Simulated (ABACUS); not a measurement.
# PIr2 in ABACUS: convergence with scf thr

Crystal: PIr2.

```
Ir P
1.0
     0.00000    2.76750    2.76750
     2.76750    0.00000    2.76750
     2.76750    2.76750    0.00000
Ir P
2 1
Cartesian
  4.1513 4.1513 4.1513
  1.3838 1.3838 1.3838
  0.0000 0.0000 0.0000
```

| Property | Result |
| --- | --- |
| Program | ABACUS 3.10.1 |
| Task | convergence study |
| Functional | PBE |
| Potentials or basis | SPMS ONCV 1.0 PBE |
| Cutoff | 925 eV |
| Density cutoff | 3701 eV |
| Basis | plane waves |
| k mesh | 6 × 6 × 6 |
| Occupations | gaussian, width 0.1 eV |
| Spin | no spin polarisation |

These are the settings of the first run; the series varies scf thr, with any setting tied to it.

Hardware: 4 MPI ranks on Intel(R) Xeon(R) 6975P-C (Granite Rapids), with other jobs on the host.

Problem. The values tried are 0.01, 0.001, 0.0001, 1e-05, 1e-06, 1e-07, 1e-08, 1e-10, loosest first. From which on does the pressure stay within 0.1 GPa of the tightest run that finished?

Solution. From 1e-05 on.

| scf thr | energy less the tightest run, at zero smearing (meV/atom) | pressure (GPa) | SCF cycles | CPU time (s) |
| --- | --- | --- | --- | --- |
| 0.01 | 1.25 | 2.48 | 2 | 7.8 |
| 0.001 | 0.34 | 11.63 | 3 | 9.3 |
| 0.0001 | 0.05 | 7.12 | 4 | 11 |
| 1e-05 | 0.00 | 7.84 | 5 | 13 |
| 1e-06 | 0.00 | 7.84 | 5 | 11 |
| 1e-07 | 0.00 | 7.75 | 6 | 16 |
| 1e-08 | 0.00 | 7.77 | 7 | 16 |
| 1e-10 | 0.00 | 7.77 | 9 | 20 |

Against the tightest run, the energy stays within 1 meV/atom from 0.001 on. The tightest run that finished is the yardstick and may itself not be fully converged.

Spin-orbit coupling is left out, which matters for the levels of Ir.
